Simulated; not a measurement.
Property card for YSi2Ir2

All numbers below come from an electronic-structure code, DFT PBE, scalar-relativistic, plane waves, PAW.

Cutoff 420 eV; k points 10×10×4 on the computed 10-atom cell (Γ-centred); Gaussian smearing, width 0.10 eV; no spin polarisation.

The structure is relaxed at this level of theory with its symmetry kept.

Symmetry: P4/nmm, No. 129, tetragonal system. The conventional cell has a = 4.133 Å, b = 4.133 Å, c = 9.847 Å, α = 90.00°, β = 90.00°, γ = 90.00°. Y (site symmetry 4mm) has 8 Ir at 3.14 to 3.25 Å and 8 Si at 3.17 to 3.18 Å as nearest neighbours. Around Si (site symmetry -4m2) lie 4 Ir at 2.42 Å. Around Si (site symmetry 4mm) lie 5 Ir at 2.37 to 2.44 Å. Ir (site symmetry -4m2) is surrounded by 4 Si at 2.44 Å. Ir (site symmetry 4mm) has 5 Si at 2.37 to 2.42 Å as nearest neighbours.

```json
{
 "Volume per atom": "16.82 Å³",
 "Formation energy from the elements' standard states (uncorrected)": "-1.058 eV/atom",
 "Kohn–Sham band gap": "none (metal)",
 "Density of states at the Fermi level": "5.21 states/eV per cell",
 "Löwdin character within 0.5 eV of the Fermi level": "Ir 5d 32 %, Y 4d 30 %, Si 3p 27 %, unprojected 6 %",
 "Bader charges (e)": "Y (2 in the cell) 1.74, Si (2 in the cell) 0.96, Si (2 in the cell) 0.95, Ir (2 in the cell) -1.37, Ir (2 in the cell) -2.28"
}
```

Spin-orbit coupling is left out, which matters for the bands of heavy elements.

Cost: 1 run of about 5.6 core-minutes, on Arm Neoverse V1 (shared hosts).